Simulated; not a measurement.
## Relaxation of TaAs

Method: DFT PBEsol, scalar-relativistic, plane waves, PAW. (420 eV cutoff, 12×12×12 k-mesh, Gaussian smearing of 0.10 eV, no spin polarisation)

What was changed in TaN: N → As on all its sites, cell and atoms relaxed.

Spin–orbit coupling is left out, which can shift energies with elements as heavy as these.

Command:

```bash
dft run input.yaml --threads 1 --pin off --max-ram 2560MiB --backend cpu --events-out ev --progress --plain --runs-dir out
```

Input:

```yaml
crystal:
  lattice:
    - [3.3767067875, 0.0, 0.0]
    - [-1.6883533937, 2.9243138591, 0.0]
    - [0.0, 0.0, 3.4467954632]
  atoms:
    - { symbol: Ta, position: [0.3333333333, 0.6666666667, 0.5] }
    - { symbol: As, position: [0.0, 0.0, 0.0] }
basis:
  ecutwfc: 420
kpoints:
  mp_grid: { grid: [12, 12, 12] }
hamiltonian:
  xc: pbesol
scf:
  occupations: { method: gaussian, width: 0.1 }
output:
  forces: true
  stress: true
  eigenvalues: true
relax:
  adjacent_minimum: "off"
  f_tol: 0.01
  max_steps: 60
  cell: { stress_tol: 0.1 }
```

F is the free energy. Steps run on the plane waves of an earlier cell, but the last one, and at times one on the way, on a freshly chosen basis, so a repeated geometry can differ a little in energy.

Steps:

```tsv
step	F − F(1) (eV)	largest force component (eV/Å)	V (Å³/atom)	P (GPa)
1	0.0000	0.000	17.018	0.00
2	0.0000	0.000	16.981	0.12
3	-0.0002	0.000	17.011	-0.06
4	-0.0002	0.000	17.011	-0.06
```

Relaxed structure:

```cif
data_structure
_symmetry_space_group_name_H-M 'P 1'
_symmetry_Int_Tables_number 1
_cell_length_a 3.3721
_cell_length_b 3.3721
_cell_length_c 3.4549
_cell_angle_alpha 90.000
_cell_angle_beta 90.000
_cell_angle_gamma 120.000
_cell_volume 34.02
loop_
_atom_site_label
_atom_site_type_symbol
_atom_site_fract_x
_atom_site_fract_y
_atom_site_fract_z
_atom_site_occupancy
Ta1 Ta 0.33333 0.66667 0.50000 1
As1 As 0.00000 0.00000 0.00000 1
```

The structure is hexagonal, space group P-6m2 (No. 187). The conventional cell has a = 3.372 Å, b = 3.372 Å, c = 3.455 Å, α = 90.00°, β = 90.00°, γ = 120.00°. Around Ta (site symmetry -6m2) lie 6 As at 2.60 Å. Around As (site symmetry -6m2) lie 6 Ta at 2.60 Å.

The run converged. Time: 58 s on 1 thread of AMD EPYC (Zen 3) (shared host), peak memory 0.42 GiB.